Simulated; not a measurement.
## How much do the gradients of B6P depend on the method?

Cell: a Materials Project structure (computed, not necessarily an observed phase), taken as it stands.

```cif
data_B6P
_symmetry_space_group_name_H-M 'R-3m:H'
_symmetry_Int_Tables_number 166
_cell_length_a 5.9794
_cell_length_b 5.9794
_cell_length_c 11.8277
_cell_angle_alpha 90.000
_cell_angle_beta 90.000
_cell_angle_gamma 120.000
loop_
_atom_site_label
_atom_site_type_symbol
_atom_site_symmetry_multiplicity
_atom_site_Wyckoff_symbol
_atom_site_fract_x
_atom_site_fract_y
_atom_site_fract_z
B1 B 18 h 0.8222 0.1778 0.3618
B7 B 18 h 0.8954 0.1046 0.1174
P P 6 c 0.0000 0.0000 0.4053
```

One atom of each set is listed; the run and its k-mesh use a cell of 14 atoms with edges of 5.24, 5.24, 5.24 Å.

First run. Level of theory: DFT, PBE, plane waves and PAW, scalar-relativistic, 420 eV cutoff, Γ-centred 7×7×7 k-points, Fermi–Dirac smearing 0.05 eV.

```json
{"site": "B1", "V_zz (10²¹ V/m²)": "0.12", "η": "0.30"}
{"site": "B7", "V_zz (10²¹ V/m²)": "-1.35", "η": "0.21"}
{"site": "P", "V_zz (10²¹ V/m²)": "8.46", "η": "0.00"}
```

Second run. The same atoms and settings, except that the functional is r2SCAN and the cutoff is 500 eV.

Problem. What does the second run give?

Solution. 

```json
{"site": "B1", "V_zz": "0.11", "η": "0.25", "change of V_zz": "-0.01"}
{"site": "B7", "V_zz": "-1.37", "η": "0.20", "change of V_zz": "-0.02"}
{"site": "P", "V_zz": "8.57", "η": "0.00", "change of V_zz": "+0.11"}
```

The largest change of V_zz is on P, from 8.46 to 8.57. In per cent, |V_zz| changes by +2 on B, +1 on P (all sites that start above 0.5).

Timing: of two timed runs behind this (inputs of 14 atoms), the shorter needed 15 s of wall time and the longer 32 s, on one thread of Intel Xeon Platinum 8259CL (Skylake/Cascade Lake). Launch command: `dft run input.yaml --threads 1 --pin off --max-ram 2560MiB --backend cpu --events-out ev --progress --plain --runs-dir out`. The hosts were shared with other jobs. The program was a development build.
